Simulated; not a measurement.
NaFeAs:

```
As Fe Na
1.0
     3.87677    0.00000    0.00000
     0.00000    3.87677    0.00000
     0.00000    0.00000    7.32217
As Fe Na
2 2 2
Direct
  0.00000 0.50000 0.78628
  0.50000 0.00000 0.21372
  0.50000 0.50000 0.00000
  0.00000 0.00000 0.00000
  0.50000 0.00000 0.64282
  0.00000 0.50000 0.35718
```

The cell is a database's computed one.

- Program: an electronic-structure code
- Task: relaxation of cell and atoms
- Functional: RPBE
- Dispersion: D4
- Potentials or basis: built-in PAW
- Cutoff: 420 eV (not typed: the program's choice for these potentials)
- k mesh: 7 × 7 × 4
- Occupations: fermi-dirac, width 0.05 eV
- Spin: collinear spin, ferromagnetic start
- Starting moments: [0.0, 0.0, 3.0, 3.0, 0.0, 0.0] μB

At the start: volume 18.34 Å³/atom.

Problem. Where does the relaxation end?

Solution. It ends after 8 steps and the volume is 17.37 Å³/atom (-5.3 %); space group P4/nmm (No. 129, to 0.05 Å); moment 3.00 μB per cell.

The path:
```
step  energy change (eV)  largest force (eV/Å)  volume (Å³)
   1              0.0000                0.3919       110.05
   2             -0.0687                0.3802       107.00
   3             -0.1149                0.1122       105.10
   4             -0.1201                0.0092       102.87
   5             -0.1265                0.0598       104.19
   6             -0.1277                0.0217       104.36
   7             -0.1280                0.0069       104.19
   8             -0.1265                0.0061       104.19
```

Final structure:
```
As Fe Na
1.0
     3.73754    0.00000    0.00000
     0.00000    3.73754    0.00000
     0.00000    0.00000    7.45875
As Fe Na
2 2 2
Cartesian
  0.0000 1.8688 5.9571
  1.8688 0.0000 1.5016
  1.8688 1.8688 0.0000
  0.0000 0.0000 0.0000
  1.8688 0.0000 4.7814
  0.0000 1.8688 2.6774
```

Caveat: the plane-wave basis is chosen anew once the cell has moved, so the energies of steps on either side of that aren't comparable; only a ferromagnetic start was run, and an antiferromagnetic order may lie lower in energy; pairwise dispersion overbinds metals, which lowers pressure and volume; the PAW data sets come from PBE, with cores solved anew for the run's functional, which leaves a small shift of forces and pressure.

Time and hardware: the RPBE+D4 cell relaxation behind this (6 atoms in its input) needed 86 s on 2 threads of Intel Xeon Platinum 8488C (Sapphire Rapids), with a peak memory of 0.63 GiB. Command: `dft run input.yaml --threads 2 --pin off --max-ram 5632MiB --backend cpu --events-out ev --progress --plain --runs-dir out`. The host was shared, and the program was a development build.
